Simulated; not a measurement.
# Ti$_{2}$AlC (P6_3/mmc), ideal shear of a crystal plane

All numbers below come from DFT PBEsol, scalar-relativistic, plane waves, PAW. Settings: plane waves to 420 eV, k-mesh 15×15×3 (Γ-centred), Gaussian smearing 0.15 eV. No spin polarisation. Energies are free energies at this smearing, counted from the undisturbed cell; pressure is positive in compression.

The starting cell (relaxed at this level; it needn't be the usual structure):

```xyz
8
Lattice="-3.0379 0.0000 0.0000 1.5190 -2.6309 0.0000 0.0000 0.0000 13.6365" Properties=species:S:1:pos:R:3 pbc="T T T"
Ti   -1.5190   -0.8770   12.4996
Ti    0.0000   -1.7539    5.6813
Ti    0.0000   -1.7539   10.2284
Ti   -1.5190   -0.8770    3.4101
Al   -1.5190   -0.8770    7.9549
Al    0.0000   -1.7539    1.1366
C     0.0000    0.0000   11.3640
C     0.0000    0.0000    4.5457
```

The cut lies on the cell's a–b face, a (0 0 1) plane (indices in the standard cell, whose axes needn't be the Cartesian ones shown) of area 7.99 Å², between layers 2.27 Å apart. Vector c is tilted by f times 1·a + 0·b (length 3.038 Å) with the atoms' Cartesian places fixed: one unrelaxed fault a cell. The traction is dγ/du, the slope of γ against the slip u in Å. Some rows repeat others by symmetry and weren't run.

| f | γ (mJ/m²) | traction (GPa) |
| --- | --- | --- |
| 0.0000 | 0 | 0.0 |
| 0.1000 | 143 | 9.3 |
| 0.2000 | 540 | 16.3 |
| 0.3000 | 1084 | 18.4 |
| 0.4000 | 1584 | 13.2 |
| 0.5000 | 1801 | 0.0 |
| 0.6000 | 1584 | -13.2 |
| 0.7000 | 1084 | -18.4 |
| 0.8000 | 540 | -16.3 |
| 0.9000 | 143 | -9.3 |

Task: Read off the first barrier and the stress needed to climb it, and compare with Frenkel's sinusoid.

Result: The first sampled maximum lies at f = 0.500, a slip of 1.52 Å, with γ ≈ 1801 mJ/m², which stands in for the unstable fault energy γ_us, and the steepest sampled slope before it is 18.4 GPa. A sinusoid γ = γ_us sin²(πu/λ) with its maximum there has λ = 3.04 Å and a largest slope πγ_us/λ = 18.6 GPa (1 mJ/m² per Å = 0.01 GPa). The stand-in is too high: the stress and forces give a traction of 26.8 GPa across the line at this point, so it is no saddle, and slip that bends off the line crosses lower.

Task: Is there a metastable fault on this line?

Result: Apart from points where γ returns to about zero, no local minimum shows among the samples, so at this sampling the line offers no fault for a dislocation to split on; a fault can still lie off the line.

The cut is rigid; relaxing the faces lowers these energies and usually the stresses.

In a metal these slopes depend on the k mesh and the smearing.

Cost: 6 runs of about 10 core-minutes in all, on Arm Neoverse V2 (shared hosts).